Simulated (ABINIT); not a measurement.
# AgBr (Fm-3m) in ABINIT: a series of runs

One crystal, AgBr, is run at these levels: PBEsol, LDA; tasks: single point.

Program: ABINIT 10.8.3 (patched build). These are calculated values, not measurements. Logs are shortened: lines on timing, memory, paths and dates and some standing lists are left out, and cuts for length are marked. The log counts tension as positive stress, the text compression.

**1. Starting point**

It takes space group Fm-3m (No. 225, cubic). Conventional cell: a = 5.740 Å, b = 5.740 Å, c = 5.740 Å, α = 90.00°, β = 90.00°, γ = 90.00°. Ag (site symmetry m-3m) is surrounded by 6 Br at 2.87 Å. Br (site symmetry m-3m) is surrounded by 6 Ag at 2.87 Å.

**2. Single point, PBEsol**

Contents of run.abi:

```
# Pseudopotentials
pp_dirpath "./"
pseudos "Ag.GGA_PBE-JTH.xml, Br.GGA_PBE-JTH.xml"

# Structure
acell 4.059005056 4.059005056 4.059005056 Angstrom
rprim
     0.0000000000     0.7071067812     0.7071067812
     0.7071067812     0.0000000000     0.7071067812
     0.7071067812     0.7071067812     0.0000000000
ntypat 2
znucl 47 35
natom 2
typat 1 2
xred
     0.0000000000     0.0000000000     0.0000000000
     0.5000000000     0.5000000000     0.5000000000

# Plane-wave basis
ecut 17.0
pawecutdg 34.0

# k points
kptopt 1
ngkpt 10 10 10
nshiftk 1
shiftk 0.0 0.0 0.0

# Exchange and correlation
ixc -116133

# Bands and occupations
nband 13
occopt 3
tsmear 0.05 eV

# SCF cycle
nstep 100
tolvrs 1.0e-9

# Output
iomode 3
prtwf 0
prtden 0
prteig 0
prtebands 0
enunit 1
```

Potentials or basis: JTH PAW PBE v2.0.

On the command line:

```console
$ abinit run.abi > log 2>&1
```

run.abo:

```text
.Version 10.8.3 of ABINIT
 Symmetries : space group Fm -3 m (#225); Bravais cF (face-center cubic)
================================================================================
 Values of the parameters that define the memory need of the present run
     intxc =       0    ionmov =       0      iscf =      17    lmnmax =      18
     lnmax =       6     mgfft =      30  mpssoang =       3    mqgrid =    3001
     natom =       2  nloc_mem =       2    nspden =       1   nspinor =       1
    nsppol =       1      nsym =      48    n1xccc =       1    ntypat =       2
    occopt =       3   xclevel =       2
       mpw =        1084          nfft =       27000          nkpt =          47
 PAW method is used; the additional fine FFT grid is defined by:
   mgfftf=        45    nfftf =     91125
================================================================================
================================================================================

--------------------------------------------------------------------------------
------------- Echo of variables that govern the present computation ------------
--------------------------------------------------------------------------------
 -outvars: echo values of preprocessed input variables --------
            acell      7.6704078995E+00  7.6704078995E+00  7.6704078995E+00 Bohr
              amu      1.07868200E+02  7.99040000E+01
             ecut      1.70000000E+01 Hartree
           enunit           1
              ixc     -116133
         kptrlatt       10    0    0      0   10    0      0    0   10
          kptrlen      7.67040790E+01
            natom           2
            nband          13
            ngfft          30      30      30
          ngfftdg          45      45      45
             nkpt          47
            nstep         100
             nsym          48
           ntypat           2
           occopt           3
        pawecutdg      3.40000000E+01 Hartree
         pawxcdev           0
           prtden           0
        prtebands           0
           prteig           0
            prtwf           0
            rprim      0.0000000000E+00  7.0710678120E-01  7.0710678120E-01
                       7.0710678120E-01  0.0000000000E+00  7.0710678120E-01
                       7.0710678120E-01  7.0710678120E-01  0.0000000000E+00
          spgroup         225
           tolvrs      1.00000000E-09
           tsmear      1.83746611E-03 Hartree
            typat      1  2
           useylm           1
           xangst      0.0000000000E+00  0.0000000000E+00  0.0000000000E+00
                       2.8701500000E+00  2.8701500000E+00  2.8701500000E+00
            xcart      0.0000000000E+00  0.0000000000E+00  0.0000000000E+00
                       5.4237974403E+00  5.4237974403E+00  5.4237974403E+00
             xred      0.0000000000E+00  0.0000000000E+00  0.0000000000E+00
                       5.0000000000E-01  5.0000000000E-01  5.0000000000E-01
            znucl       47.00000   35.00000

================================================================================

 chkinp: Checking input parameters for consistency.

================================================================================
== DATASET  1 ==================================================================

--- !DatasetInfo
iteration_state: {dtset: 1, }
dimensions: {natom: 2, nkpt: 47, mband: 13, nsppol: 1, nspinor: 1, nspden: 1, mpw: 1084, }
cutoff_energies: {ecut:  17.0, pawecutdg:  34.0, }
electrons: {nelect:   1.80000000E+01, charge:   0.00000000E+00, occopt:   3.00000000E+00, tsmear:   1.83746611E-03, }
meta: {optdriver: 0, ionmov: 0, optcell: 0, iscf: 17, paral_kgb: 0, }
...

 Real(R)+Recip(G) space primitive vectors, cartesian coordinates (Bohr,Bohr^-1):
 R(1)=  0.0000000  5.4237974  5.4237974  G(1)= -0.0921863  0.0921863  0.0921863
 R(2)=  5.4237974  0.0000000  5.4237974  G(2)=  0.0921863 -0.0921863  0.0921863
 R(3)=  5.4237974  5.4237974  0.0000000  G(3)=  0.0921863  0.0921863 -0.0921863
 Unit cell volume ucvol=  3.1910998E+02 bohr^3
 Angles (23,13,12)=  6.00000000E+01  6.00000000E+01  6.00000000E+01 degrees

 Coarse grid specifications (used for wave-functions):

 getcut: wavevector=  0.0000  0.0000  0.0000  ngfft=  30  30  30
         ecut(hartree)=     17.000   => boxcut(ratio)=   2.10958

 Fine grid specifications (used for densities):

 getcut: wavevector=  0.0000  0.0000  0.0000  ngfft=  45  45  45
         ecut(hartree)=     34.000   => boxcut(ratio)=   2.18539

--- Pseudopotential description ------------------------------------------------
- pspini: atom type   1  psp file is ./Ag.GGA_PBE-JTH.xml
 Pseudopotential format is: paw10
 basis_size (lnmax)=  6 (lmn_size= 18), orbitals=   0   0   1   1   2   2
 Spheres core radius: rc_sph= 2.51516130
 Shapefunction is BESSEL type: shapef(r,l)=aa(1,l)*jl(q(1,l)*r)+aa(2,l)*jl(q(2,l)*r)
 Radius for shape functions =  2.20290272
 Compensation charge density is not taken into account in XC energy/potential

- pspini: atom type   2  psp file is ./Br.GGA_PBE-JTH.xml
 Pseudopotential format is: paw10
 basis_size (lnmax)=  4 (lmn_size=  8), orbitals=   0   0   1   1
 Spheres core radius: rc_sph= 2.20918964
 Shapefunction is BESSEL type: shapef(r,l)=aa(1,l)*jl(q(1,l)*r)+aa(2,l)*jl(q(2,l)*r)
 Radius for shape functions =  2.00422552
 Compensation charge density is not taken into account in XC energy/potential

   1.26739377E+03                                ecore*ucvol(ha*bohr**3)
--------------------------------------------------------------------------------

================================================================================

--- !BeginCycle
iteration_state: {dtset: 1, }
solver: {iscf: 17, nstep: 100, nline: 4, wfoptalg: 10, }
tolerances: {tolvrs: 1.00E-09, }
...

     iter   Etot(hartree)      deltaE(h)  residm     nres2
 ETOT  1  -51.835025677724    -5.184E+01 5.845E-02 9.390E-01
 ETOT  2  -51.850449736106    -1.542E-02 4.831E-03 3.202E-01
 ETOT  3  -51.849608602038     8.411E-04 8.658E-04 3.958E-02
 ETOT  4  -51.849530115675     7.849E-05 3.305E-04 1.163E-03
 ETOT  5  -51.849528325757     1.790E-06 3.849E-06 6.403E-05
 ETOT  6  -51.849528354921    -2.916E-08 9.491E-06 8.454E-06
 ETOT  7  -51.849528338732     1.619E-08 1.860E-07 6.991E-07
 ETOT  8  -51.849528336831     1.900E-09 1.162E-06 7.646E-08
 ETOT  9  -51.849528336669     1.617E-10 2.210E-08 6.250E-09
 ETOT 10  -51.849528336673    -3.602E-12 1.406E-07 2.887E-10

 At SCF step   10       nres2   =  2.89E-10 < tolvrs=  1.00E-09 =>converged.

 Cartesian components of stress tensor (hartree/bohr^3)
  sigma(1 1)=  5.56735542E-05  sigma(3 2)=  0.00000000E+00
  sigma(2 2)=  5.56735542E-05  sigma(3 1)=  0.00000000E+00
  sigma(3 3)=  5.56735542E-05  sigma(2 1)=  0.00000000E+00

--- !ResultsGS
iteration_state: {dtset: 1, }
comment   : Summary of ground state results
lattice_vectors:
- [  0.0000000,   5.4237974,   5.4237974, ]
- [  5.4237974,   0.0000000,   5.4237974, ]
- [  5.4237974,   5.4237974,   0.0000000, ]
lattice_lengths: [   7.67041,    7.67041,    7.67041, ]
lattice_angles: [ 60.000,  60.000,  60.000, ] # degrees, (23, 13, 12)
lattice_volume:   3.1910998E+02
convergence: {deltae: -3.602E-12, res2:  2.887E-10, residm:  1.406E-07, diffor: null, }
etotal    :  -5.18495283E+01
entropy   :   0.00000000E+00
fermie    :   3.56854201E-02
cartesian_stress_tensor: # hartree/bohr^3
- [  5.56735542E-05,   0.00000000E+00,   0.00000000E+00, ]
- [  0.00000000E+00,   5.56735542E-05,   0.00000000E+00, ]
- [  0.00000000E+00,   0.00000000E+00,   5.56735542E-05, ]
pressure_GPa:  -1.6380E+00
xred      :
- [  0.0000E+00,   0.0000E+00,   0.0000E+00, Ag]
- [  5.0000E-01,   5.0000E-01,   5.0000E-01, Br]
cartesian_forces: # hartree/bohr
- [ -0.00000000E+00,  -0.00000000E+00,  -0.00000000E+00, ]
- [ -0.00000000E+00,  -0.00000000E+00,  -0.00000000E+00, ]
force_length_stats: {min:   0.00000000E+00, max:   0.00000000E+00, mean:   0.00000000E+00, }
...

 Integrated electronic density in atomic spheres:
 ------------------------------------------------
 Atom  Sphere_radius  Integrated_density
    1        2.51516          9.65533354
    2        2.20919          4.88378585

================================================================================

 ----iterations are completed or convergence reached----

 Mean square residual over all n,k,spin=   23.571E-11; max=  14.063E-08
 reduced coordinates (array xred) for    2 atoms
       0.000000000000      0.000000000000      0.000000000000
       0.500000000000      0.500000000000      0.500000000000
 rms dE/dt=  0.0000E+00; max dE/dt=  0.0000E+00; dE/dt below (all hartree)
    1       0.000000000000      0.000000000000      0.000000000000
    2       0.000000000000      0.000000000000      0.000000000000

 cartesian coordinates (angstrom) at end:
    1      0.00000000000000     0.00000000000000     0.00000000000000
    2      2.87015000002269     2.87015000002269     2.87015000002269

 cartesian forces (hartree/bohr) at end:
    1     -0.00000000000000    -0.00000000000000    -0.00000000000000
    2     -0.00000000000000    -0.00000000000000    -0.00000000000000
 frms,max,avg= 0.0000000E+00 0.0000000E+00   0.000E+00  0.000E+00  0.000E+00 h/b

 cartesian forces (eV/Angstrom) at end:
    1     -0.00000000000000    -0.00000000000000    -0.00000000000000
    2     -0.00000000000000    -0.00000000000000    -0.00000000000000
 frms,max,avg= 0.0000000E+00 0.0000000E+00   0.000E+00  0.000E+00  0.000E+00 e/A
 length scales=  7.670407899515  7.670407899515  7.670407899515 bohr
              =  4.059005056000  4.059005056000  4.059005056000 angstroms
 Fermi (or HOMO) energy (eV) =   0.97105   Average Vxc (eV)= -10.30209
 Eigenvalues (   eV  ) for nkpt=  47  k points:
 kpt#   1, nband= 13, wtk=  0.00100, kpt=  0.0000  0.0000  0.0000 (reduced coord)
 -14.47768   -2.18591   -2.18591   -2.18379   -2.18379   -2.18379   -1.30544   -1.30544
  -1.30544    1.13780   10.48150   10.48150   10.48150
 prteigrs : prtvol=0 or 1, do not print more k-points.

--- !EnergyTerms
iteration_state     : {dtset: 1, }
comment             : Components of total free energy in Hartree
kinetic             :  1.50397541618971E+01
hartree             :  1.06823578489637E+01
xc                  : -1.81527894943799E+01
Ewald energy        : -4.36615409816297E+01
psp_core            :  3.97165197489877E+00
local_psp           : -2.73963980635197E+01
PAW spherical_terms :  7.66743331045048E+00
internal            : -5.18495312433192E+01
'-kT*entropy'       : -1.64395746082471E-06
total_energy        : -5.18495328872767E+01
total_energy_eV     : -1.41089766606938E+03
...

--- !EnergyTermsDC
iteration_state     : {dtset: 1, }
comment             : '"Double-counting" decomposition of free energy'
band_energy         : -2.28033614384513E+00
Ewald energy        : -4.36615409816297E+01
psp_core            :  3.97165197489877E+00
xc_dc               : -2.06037100896121E+01
PAW spherical_terms :  1.07244085474727E+01
internal            : -5.18495266927155E+01
'-kT*entropy'       : -1.64395746082471E-06
total_energy_dc     : -5.18495283366729E+01
total_energy_dc_eV  : -1.41089754224114E+03
...

--- !EnergyTermsWithPAWCore
iteration_state     : {dtset: 1, }
comment             : 'Components of total free energy, including PAW core contributions'
Total energy        : -7.91841035444589E+03
Total energy DC     : -7.91841034989528E+03
Total energy (eV)   : -2.15470922609002E+05
Total energy DC (eV): -2.15470922485174E+05
...

 Cartesian components of stress tensor (hartree/bohr^3)
  sigma(1 1)=  5.56735542E-05  sigma(3 2)=  0.00000000E+00
  sigma(2 2)=  5.56735542E-05  sigma(3 1)=  0.00000000E+00
  sigma(3 3)=  5.56735542E-05  sigma(2 1)=  0.00000000E+00

-Cartesian components of stress tensor (GPa)         [Pressure= -1.6380E+00 GPa]
- sigma(1 1)=  1.63797251E+00  sigma(3 2)=  0.00000000E+00
- sigma(2 2)=  1.63797251E+00  sigma(3 1)=  0.00000000E+00
- sigma(3 3)=  1.63797251E+00  sigma(2 1)=  0.00000000E+00

== END DATASET(S) ==============================================================
================================================================================

 -outvars: echo values of variables after computation  --------
            acell      7.6704078995E+00  7.6704078995E+00  7.6704078995E+00 Bohr
           etotal     -5.1849528337E+01
            fcart     -0.0000000000E+00 -0.0000000000E+00 -0.0000000000E+00
                      -0.0000000000E+00 -0.0000000000E+00 -0.0000000000E+00
            rprim      0.0000000000E+00  7.0710678120E-01  7.0710678120E-01
                       7.0710678120E-01  0.0000000000E+00  7.0710678120E-01
                       7.0710678120E-01  7.0710678120E-01  0.0000000000E+00
           strten      5.5673554161E-05  5.5673554161E-05  5.5673554161E-05
                       0.0000000000E+00  0.0000000000E+00  0.0000000000E+00
           xangst      0.0000000000E+00  0.0000000000E+00  0.0000000000E+00
                       2.8701500000E+00  2.8701500000E+00  2.8701500000E+00
             xred      0.0000000000E+00  0.0000000000E+00  0.0000000000E+00
                       5.0000000000E-01  5.0000000000E-01  5.0000000000E-01
 Calculation completed.
```

It took 20 s on 1 thread of Arm Neoverse V2, shared host; peak memory 0.12 GiB.

Results:

```
Free energy                                           : -1410.8975 eV
Pressure                                              : -1.6 GPa
Band gap on the k mesh                                : 0.50 eV, indirect (least direct gap 2.44 eV)
Valence electrons inside the program's atomic spheres : Ag 9.66; Br 4.88
```

Levels at points of the mesh, in eV from the valence-band top:
```
           k point  band 5  band 6  band 7  band 8  band 9  band 10  band 11  band 12  band 13
(0.00, 0.00, 0.00)   -2.82   -2.82   -1.94   -1.94   -1.94     0.50     9.84     9.84     9.84
(0.50, 0.00, 0.00)   -2.51   -2.51   -2.16    0.00    0.00     3.55     6.51     6.65     6.65
(0.50, 0.50, 0.00)   -2.87   -2.66   -2.40   -2.40   -2.30     1.46     6.91     8.92    10.93
```

Caveat: the PAW data sets were made with another functional, which shifts forces and pressure a little. A k mesh can miss the band edges.

(Continued in part 2 of 2.)
